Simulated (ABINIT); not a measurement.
Here is an ABINIT 10.8.3 (patched build) calculation.

The input run.abi:

```
# Datasets: ground state, then fixed potential
ndtset 2

# Pseudopotentials
pp_dirpath "./"
pseudos "Ca.GGA_PBE-JTH.xml, Si.GGA_PBE-JTH.xml"

# Structure
acell 3.85 3.85 5.2 Angstrom
rprim
     1.0000000000     0.0000000000     0.0000000000
    -0.5000000000     0.8660254038     0.0000000000
     0.0000000000     0.0000000000     1.0000000000
ntypat 2
znucl 20 14
natom 3
typat 1 2 2
xred
     0.0000000000     0.0000000000     0.0000000000
     0.6666666667     0.3333333333     0.6000000000
     0.3333333333     0.6666666667     0.4000000000

# Plane-wave basis
ecut 462.593566 eV
pawecutdg 34.0

# Exchange and correlation
ixc -120135

# Bands and occupations
occopt 3
tsmear 0.05 eV

# SCF cycle
nstep 100

# Output
iomode 3
prtwf 0
prteig 0
prtebands 0
enunit 1
prtden1 1

# Dataset 1
kptopt1 1
ngkpt1 8 8 5
nshiftk1 1
shiftk1 0.0 0.0 0.0
nband1 13
tolvrs1 1.0e-9

# Dataset 2: bands along G-M-K-G-A-L-H-A
iscf2 -2
getden2 1
nband2 17
nbdbuf2 2
tolwfr2 1.0e-12
kptopt2 -7
ndivsm2 5
prteig2 1
kptbounds2
     0.0000000000     0.0000000000     0.0000000000
     0.5000000000     0.0000000000     0.0000000000
     0.3333333333     0.3333333333     0.0000000000
     0.0000000000     0.0000000000     0.0000000000
     0.0000000000     0.0000000000     0.5000000000
     0.5000000000     0.0000000000     0.5000000000
     0.3333333333     0.3333333333     0.5000000000
     0.0000000000     0.0000000000     0.5000000000
```

Potentials or basis: JTH PAW PBE v2.0.

Launch:

```bash
$ abinit run.abi > log 2>&1
```

Problem. Estimate the largest force.

Solution. 0.910 eV/Å.

Problem. What does it give for the band gap on the k mesh?

Solution. None (metal or under the smearing width).

Levels at the corners of the path, in eV from the Fermi level:
| point | band 6 | band 7 | band 8 | band 9 | band 10 | band 11 | band 12 | band 13 |
| --- | --- | --- | --- | --- | --- | --- | --- | --- |
| Γ | -4.71 | -2.70 | -1.11 | -1.11 | 1.74 | 2.32 | 2.32 | 2.87 |
| M | -7.64 | -3.42 | -2.48 | -1.25 | -0.19 | 0.71 | 1.21 | 1.62 |
| K | -8.00 | -5.05 | -2.36 | -2.36 | 1.04 | 1.04 | 2.06 | 3.49 |
| Γ | -4.71 | -2.70 | -1.11 | -1.11 | 1.74 | 2.32 | 2.32 | 2.87 |
| A | -6.40 | -0.78 | -0.78 | 0.97 | 0.97 | 1.07 | 1.12 | 1.88 |
| L | -7.33 | -3.57 | -2.87 | -2.67 | 0.66 | 1.36 | 2.08 | 3.38 |
| H | -8.00 | -4.65 | -2.79 | -2.79 | 0.16 | 2.38 | 2.38 | 3.80 |
| A | -6.40 | -0.78 | -0.78 | 0.97 | 0.97 | 1.07 | 1.12 | 1.88 |

Caveat: the PAW data sets were made with another functional, which shifts forces and pressure a little.

The AM05 band structure behind this (3 atoms in its input) needed 89 s of wall time on one thread of Arm Neoverse V2. The host was shared with other jobs.
